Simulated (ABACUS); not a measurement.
Crystal: Cu3Pd.

```xyz
4
Lattice="3.6900 0.0000 0.0000 0.0000 3.6900 0.0000 0.0000 0.0000 3.6900" Properties=species:S:1:pos:R:3 pbc="T T T"
Pd    0.0000    0.0000    0.0000
Cu    1.8450    1.8450    0.0000
Cu    1.8450    0.0000    1.8450
Cu    0.0000    1.8450    1.8450
```

Base run:

* Program: ABACUS 3.10.1
* Functional: PBE
* Potentials or basis: GBRV ultrasoft 1.5 PBE
* Cutoff: 544 eV
* Density cutoff: 4354 eV
* Basis: plane waves
* k mesh: 5 × 5 × 5
* Occupations: fermi-dirac, width 0.05 eV
* Spin: no spin polarisation

Its results: band gap on the k mesh none (metal or under the smearing width); pressure 4.4 GPa.

The run is repeated on the same cell with these changes: potentials or basis from GBRV ultrasoft 1.5 PBE to PseudoDojo NC SR 0.4.1 PBE standard; cutoff from 544 eV to 1252 eV; density cutoff from 4354 eV to 5007 eV; radial cutoff of the potentials (pseudo_rcut) from 10 bohr to 7 bohr; valence electrons from 73 to 75. What comes out?

Band gap on the k mesh none (metal or under the smearing width); pressure 3.8 GPa.

Caveats: there are fewer bands than atomic start orbitals, so a level may be missed at k points of high symmetry (some runs); this set's palladium file may shift the pressure by some GPa (some runs).

Of two timed runs behind this (PBE single point; inputs of 4 atoms), the shorter took 22 s of wall time and the longer 69 s, on 4 MPI ranks of Intel Xeon Platinum 8259CL (Skylake/Cascade Lake). Launch command: `OMP_NUM_THREADS=1 mpirun -np 4 abacus > log`. The hosts were shared with other jobs, which can slow a run.
